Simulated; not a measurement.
**Deforming RbLaS$_{2}$**

```xyz
4
Lattice="2.1480 1.2401 7.6433 -2.1480 1.2401 7.6433 0.0000 -2.4803 7.6433" Properties=species:S:1:pos:R:3 pbc="T T T"
Rb    0.0000    0.0000    0.0000
La    0.0000    0.0000   11.4650
S     0.0000    0.0000    5.3587
S     0.0000    0.0000   17.5713
```

Atom numbers follow the list: Rb1, La2, S3, S4.

The cell comes from COD entry 4030785, which wasn't checked; take it as a given geometry.

No spin–orbit coupling, which matters for the heavy atoms here.

The calculation used DFT, LDA, PAW with the program's default frozen-core files, scalar-relativistic.

Settings: a Γ-centred 7×7×7 k mesh, Fermi–Dirac smearing of 0.01 eV, cutoff 420 eV, no spin polarisation; the PAW files were made with PBE, and the program remakes their frozen cores for this functional.

The unchanged cell is at -2.86 GPa.

x, y and z are the Cartesian axes of the cell as listed; fractional coordinates follow a strain, and an engineering shear is twice the off-diagonal strain component.

With equal xy, yz and zx engineering shear strains of -2 %: energy change +4.0 meV/atom; stress change (xx, yy, zz, yz, xz, xy) 0.31, -0.10, 0.10, 0.61, 0.81, 0.77 GPa, compression positive; change of the force on S3 (0.108, 0.077, 0.011) eV/Å; gap on the k mesh 2.48 → 2.41 eV.

With equal xy, yz and zx engineering shear strains of -1 %: energy change +1.0 meV/atom; stress change (xx, yy, zz, yz, xz, xy) 0.12, -0.07, 0.02, 0.30, 0.39, 0.38 GPa, compression positive; change of the force on S3 (0.052, 0.037, 0.003) eV/Å; gap on the k mesh 2.48 → 2.45 eV.

(1) With this change (equal xy, yz and zx engineering shear strains of +1 %), what becomes of the energy and stress and forces and gap?

With equal xy, yz and zx engineering shear strains of +2 %: energy change +3.6 meV/atom; stress change (xx, yy, zz, yz, xz, xy) -0.07, 0.26, 0.10, -0.56, -0.72, -0.70 GPa, compression positive; change of the force on S3 (-0.095, -0.068, 0.010) eV/Å; gap on the k mesh 2.48 → 2.43 eV.

## Answers

(1) Energy change +0.9 meV/atom; stress change (xx, yy, zz, yz, xz, xy) -0.06, 0.11, 0.02, -0.28, -0.37, -0.36 GPa, compression positive; change of the force on S3 (-0.049, -0.035, 0.003) eV/Å; gap on the k mesh 2.48 → 2.45 eV.

Run times: 5 timed runs behind this (inputs of 4 atoms) took 25 to 26 s of wall time each (median 25 s), on one thread of Arm Neoverse V2 or Intel Xeon 6975P-C (Granite Rapids). Launch command: `dft run input.yaml --threads 1 --pin off --max-ram 4096MiB --backend cpu --events-out ev --progress --plain --runs-dir out`. The hosts were shared with other jobs. The program was a development build.
